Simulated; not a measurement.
An input and the part of its output that reports the observables at the nuclei.

The cell is a computed structure from the Materials Project (it need not be an observed phase).

```yaml
crystal:
  lattice:
    - [4.2545923582, 2.4563900433, 4.2468364345]
    - [-4.2545923582, 2.4563900433, 4.2468364345]
    - [0.0, -4.9127800866, 4.2468364345]
  atoms:
    - { symbol: Zn, position: [0.517899, 0.21825, 0.835154] }
    - { symbol: Zn, position: [0.835154, 0.517899, 0.21825] }
    - { symbol: Zn, position: [0.21825, 0.835154, 0.517899] }
    - { symbol: Cd, position: [0.017105, 0.343457, 0.716003] }
    - { symbol: Cd, position: [0.716003, 0.017105, 0.343457] }
    - { symbol: Cd, position: [0.343457, 0.716003, 0.017105] }
    - { symbol: B, position: [0.892495, 0.892495, 0.892495] }
    - { symbol: B, position: [0.405912, 0.405912, 0.405912] }
    - { symbol: B, position: [0.637051, 0.637051, 0.637051] }
    - { symbol: B, position: [0.152062, 0.152062, 0.152062] }
    - { symbol: O, position: [0.808097, 0.081571, 0.790986] }
    - { symbol: O, position: [0.790986, 0.808097, 0.081571] }
    - { symbol: O, position: [0.081571, 0.790986, 0.808097] }
    - { symbol: O, position: [0.349052, 0.277698, 0.588797] }
    - { symbol: O, position: [0.588797, 0.349052, 0.277698] }
    - { symbol: O, position: [0.277698, 0.588797, 0.349052] }
    - { symbol: O, position: [0.824191, 0.574536, 0.518465] }
    - { symbol: O, position: [0.518465, 0.824191, 0.574536] }
    - { symbol: O, position: [0.574536, 0.518465, 0.824191] }
    - { symbol: O, position: [0.339317, 0.061594, 0.053054] }
    - { symbol: O, position: [0.053054, 0.339317, 0.061594] }
    - { symbol: O, position: [0.061594, 0.053054, 0.339317] }
kpoints:
  mp_grid: { grid: [3, 3, 3] }
scf:
  occupations: { method: fermi_dirac, width: 0.02 }
hamiltonian:
  xc: pbe
  pseudopotentials: { kind: paw }
output:
  forces: true
  stress: true
  populations: true
  efg:
    quadrupole_moments_barn: { Zn: 0.122, B: 0.04059, O: -0.02558 }
    contact_densities: true
```

```sh
dft run input.yaml --threads 1 --pin off --max-ram 2560MiB --backend cpu --events-out ev --progress --plain --runs-dir out
```

Of the output, the block on the nuclei alone is shown; the set-up, the SCF iterations, energies, forces and stress are cut. One atom of each set with nearly equal values is shown.

```
--- PAW observables at the nuclei: V_zz in 10²¹ V/m², potentials from the cell's mean, atoms counted from 1 ---
  atom   1  Zn V_zz =    +5.777552   η = 0.3341   by run symmetry: allowed   C_q = +17.0435 MHz
            electrostatic potential = -3943.059326 V   contact ρ = 166586.928672 e/Å³
  atom   4  Cd V_zz =    +9.574412   η = 0.4636   by run symmetry: allowed
            electrostatic potential = -7704.498848 V   contact ρ = 1035859.722806 e/Å³
  atom   7  B  V_zz =    +2.501415   η = 0.0000   by run symmetry: allowed   C_q = +2.4550 MHz
            electrostatic potential = -323.735108 V   contact ρ = 486.543167 e/Å³
  atom   8  B  V_zz =    +2.550780   η = 0.0000   by run symmetry: allowed   C_q = +2.5035 MHz
            electrostatic potential = -323.801318 V   contact ρ = 486.591238 e/Å³
  atom   9  B  V_zz =    +2.574214   η = 0.0000   by run symmetry: allowed   C_q = +2.5265 MHz
            electrostatic potential = -323.786817 V   contact ρ = 486.634360 e/Å³
  atom  11  O  V_zz =    -6.593161   η = 0.7356   by run symmetry: allowed   C_q = +4.0780 MHz
            electrostatic potential = -622.348262 V   contact ρ = 2155.530676 e/Å³
  atom  14  O  V_zz =    -6.243902   η = 0.6996   by run symmetry: allowed   C_q = +3.8620 MHz
            electrostatic potential = -622.381782 V   contact ρ = 2155.812682 e/Å³
  atom  17  O  V_zz =    -5.776129   η = 0.7074   by run symmetry: allowed   C_q = +3.5727 MHz
            electrostatic potential = -622.324751 V   contact ρ = 2155.888486 e/Å³
  atom  20  O  V_zz =    -6.395469   η = 0.6471   by run symmetry: allowed   C_q = +3.9557 MHz
            electrostatic potential = -622.259126 V   contact ρ = 2155.606607 e/Å³
```

Hardware: 1 thread of Intel Xeon Platinum 8259CL CPU @ 2.50GHz (Skylake/Cascade Lake) (x86_64; 44 cores open to the job, memory cap 2.5 GiB, no GPU), a shared host with a load of 0.5 a core. Wall time 30 s, CPU time 30 s, peak memory 0.66 GiB.

Without spin–orbit coupling (the program notes it for Cd) the gradients can shift by some per cent, and by up to a factor of two, as the program warns.
